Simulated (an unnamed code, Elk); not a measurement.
**LiAg: levels with and without spin–orbit coupling**

```
Li Ag
1.0
     3.12274    0.00000    0.00000
     0.00000    3.12274    0.00000
     0.00000    0.00000    3.12274
Li Ag
1 1
Direct
  0.50000 0.50000 0.50000
  0.00000 0.00000 0.00000
```

Atoms are numbered in the order listed.

Conventional cell: a = 3.123 Å, b = 3.123 Å, c = 3.123 Å, α = 90.00°, β = 90.00°, γ = 90.00°. Li (atom 1) has 8 Ag at 2.70 Å as nearest neighbours. Ag (atom 2) has 8 Li at 2.70 Å as nearest neighbours.

The cell is the one relaxed in the Materials Project (mp-2426), not relaxed further here; entries there can be hypothetical.

Levels of theory: DFT, PBE, all-electron APW+lo, Dirac cores, scalar-relativistic bands (Elk 11.2.3 with local patches); DFT, PBE, all-electron APW+lo, Dirac cores, scalar-relativistic bands with second-variational spin-orbit coupling (Elk 11.2.3 with local patches).

The runs use a Γ-centred 9×9×9 k mesh, Fermi–Dirac smearing of 0.0544 eV, R·Kmax = 8 on the mean sphere radius, lmax = 10, no spin polarisation; the unnamed code's LAPW agrees with Elk's plain run of this crystal in finding no gap (where the two part, Elk's levels and gaps are left out).

Levels between -6 and 4 eV, each run counted from its own valence-band top where it has a gap, else its Fermi level. Scalar levels are listed once for both spins; with the coupling every spinor state is counted. Levels near the edges of the range can cross them.

Q: At Γ (0.000, 0.000, 0.000) the scalar-relativistic levels are -5.50 (×2), -3.99 (×3). What are they with spin–orbit coupling?

A: -5.56 (×4), -4.08 (×4), -3.76 (×2).

Q: At R (0.500, 0.500, 0.500) the scalar-relativistic levels are -5.51 (×3), -3.47 (×2). What are they with spin–orbit coupling?

A: -5.64 (×4), -5.33 (×2), -3.45 (×4).

Q: At X (0.000, 0.500, 0.000) the scalar-relativistic levels are -5.60, -5.31, -4.56 (×2), -3.94, -1.66, -1.43. What are they with spin–orbit coupling?

A: -5.65 (×2), -5.39 (×2), -4.66 (×2), -4.47 (×2), -3.88 (×2), -1.65 (×2), -1.43 (×2).

Wall times with 2 atoms in the input: unnamed code, 6.1 s, on one thread (processor not recorded). The unnamed code was a development build.
